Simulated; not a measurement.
Crystal: MnIr.

```
Ir Mn
1.0
     2.72590    0.00000    0.00000
     0.00000    2.72590    0.00000
     0.00000    0.00000    3.64300
Ir Mn
1 1
Cartesian
  0.0000 0.0000 0.0000
  1.3629 1.3629 1.8215
```

* Program: an electronic-structure code
* Task: single point
* Functional: PBE
* Potentials or basis: all-electron LAPW, scalar-relativistic
* Cutoff: 280 eV (chosen from the basis error)
* Basis error allowed: 0.001 eV/atom
* k mesh: 10 × 10 × 7
* Occupations: fermi-dirac, width 0.05 eV
* Spin: collinear spin, ferromagnetic start
* Starting moments: [0.6, 4.0] μB

On this cell: pressure -10.3 GPa; largest force under 0.003 eV/Å; net moment 1.59 μB per cell; site moments Ir -0.16; Mn +1.75 μB; band gap on the k mesh none (metal or under the smearing width).

The same run follows on a disturbed copy (atoms moved at random, drawn with an rms of 0.05 Å):

```
Ir Mn
1.0
     2.72590    0.00000    0.00000
     0.00000    2.72590    0.00000
     0.00000    0.00000    3.64300
Ir Mn
1 1
Direct
  0.98584 0.01354 0.99862
  0.50035 0.51040 0.50239
```

Problem. What changes?

Solution. The energy (extrapolated to zero smearing) moves by +2.2 meV/atom; pressure -10.2 GPa; largest force 0.204 eV/Å; net moment 1.58 μB per cell; site moments Ir -0.15; Mn +1.74 μB; band gap on the k mesh none (metal or under the smearing width).

Forces on the atoms (eV/Å):
```
Ir   0.175 -0.038  0.098
Mn  -0.175  0.038 -0.098
```

Stress tensor (GPa, compression positive):
```
-12.69  -0.03   0.12
 -0.03 -12.73  -0.03
  0.12  -0.03  -5.26
```

Caveats: the starting moments weren't kept.

Cost: of two timed runs behind this (PBE single point; inputs of 2 atoms), the shorter took 56 s of wall time and the longer 6.6 min, on 2 threads of Arm Neoverse V1. Launch command: `dft run input.yaml --threads 2 --pin off --max-ram 6144MiB --backend cpu --events-out ev --progress --plain --runs-dir out`. The hosts were shared, so the times are rough. The program was a development build.
